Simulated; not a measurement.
**SnO2 — O-17 NMR of the central transition**

Cell: a measured structure from the Crystallography Open Database (COD).

Space group P4_2/mnm (No. 136); a = 4.7380, c = 3.1865 Å.

```csv
site,Wyckoff,site symmetry,x,y,z
Sn,2a,m.mm,0.0000,0.0000,0.0000
O,4f,m.2m,0.3071,0.3071,0.0000
```

One atom of each set is listed.

Level of theory: DFT, PBE, plane waves and PAW, scalar-relativistic, 420 eV cutoff, Γ-centred 7×7×9 k-points, Fermi–Dirac smearing 0.02 eV.

O-17 has I = 5/2 and Q = -25.58 mb (Pyykkö 2018); at 11.7 T its Larmor frequency is ν₀ = 67.6 MHz. Only the quadrupole interaction is simulated: positions count from each site's isotropic chemical shift, and J coupling is left out, as are shift anisotropy and dipolar coupling, which fast spinning averages.

**Question.** Give C_Q, η, the quadrupolar product P_Q = |C_Q|(1 + η²/3)^½, the second-order isotropic shift and the breadth of the pattern (fast magic-angle spinning) for each O site.

**Answer.** 

| site | first shell | C_Q (MHz) | η | P_Q (MHz) | δ_QIS (ppm) | breadth (kHz) |
| --- | --- | --- | --- | --- | --- | --- |
| O | 3 Sn at 2.05–2.06 Å | 6.49 | 0.10 | 6.50 | -55.6 | 8.29 |

δ_QIS = −(ν_Q²/30ν₀²)[I(I+1) − 3/4](1 + η²/3) × 10⁶ ppm with ν_Q = 3|C_Q|/[2I(2I−1)]; it falls as 1/B₀² in ppm, and the breadth as 1/B₀ in kHz.

At O V_zz stands upright on the plane through its three neighbours (within 1°).

At this cell the PBE pressure is 11 GPa, so with PBE the cell would grow if it were relaxed. The entry's cell may itself be off. The largest force is 0.3 eV/Å, so the atoms aren't at the calculated equilibrium and relaxing them would move these values. Without spin–orbit coupling (the program notes it for Sn) the gradients can shift by some per cent, and by up to a factor of two, as the program warns.

Timing: the run behind this (6 atoms in its input) took 9.1 s of wall time on one thread of Intel Xeon 6975P-C (Granite Rapids), with a peak memory of 0.44 GiB. The command was `dft run input.yaml --threads 1 --pin off --max-ram 3072MiB --backend cpu --events-out ev --progress --plain --runs-dir out`. The host was shared, so the time is rough. The program was a development build.
